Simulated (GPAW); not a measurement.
TiMo:

```
Mo Ti
1.0
     1.59357   -2.36042    0.00000
     1.59357    2.36042    0.00000
     0.00000    0.00000    4.25072
Mo Ti
1 1
Direct
  0.00000 0.00000 0.00000
  0.50000 0.50000 0.50000
```

The cell comes from a database or a generator and needn't be the stable form of this composition.

Base run:

| Quantity | Value |
| --- | --- |
| Program | GPAW 26.7.0 |
| Functional | RPBE |
| Potentials or basis | the program's PAW data sets (release 1.2.1) made for this functional |
| Cutoff | 600 eV |
| Basis | pw |
| k mesh | 10 × 10 × 6 |
| Occupations | fermi-dirac, width 0.05 eV |
| Spin | no spin polarisation |

Its results: band gap on the k mesh none (metal or under the smearing width); pressure 3.1 GPa.

Q: After a change of settings the same cell gave: band gap on the k mesh none (metal or under the smearing width); pressure -11.7 GPa. Which change was it?
A. functional from RPBE to PW91; potentials or basis from the program's PAW data sets (release 1.2.1) made for this functional to PAW data sets generated in the run's folder for this functional
B. functional from RPBE to BLYP; potentials or basis from the program's PAW data sets (release 1.2.1) made for this functional to PAW data sets generated in the run's folder for this functional
C. functional from RPBE to AM05; potentials or basis from the program's PAW data sets (release 1.2.1) made for this functional to PAW data sets generated in the run's folder for this functional
D. functional from RPBE to LDA

A: D.

LDA binds more tightly than RPBE, so the same cell stands under less pressure.

Runs at the PBE level aren't shown here.

Timing: 7 timed runs behind this (inputs of 2 atoms) took 32 s to 1.9 min of wall time each (median 41 s), on one thread of Intel Xeon 6975P-C (Granite Rapids). Of these: BLYP single point, 32 s; RPBE single point, 39 s; AM05 single point, 41 s; PW91 single point, 41 s; LDA single point, 42 s. The times give a sense of scale, and aren't a controlled comparison. The hosts were shared, so the times are rough.
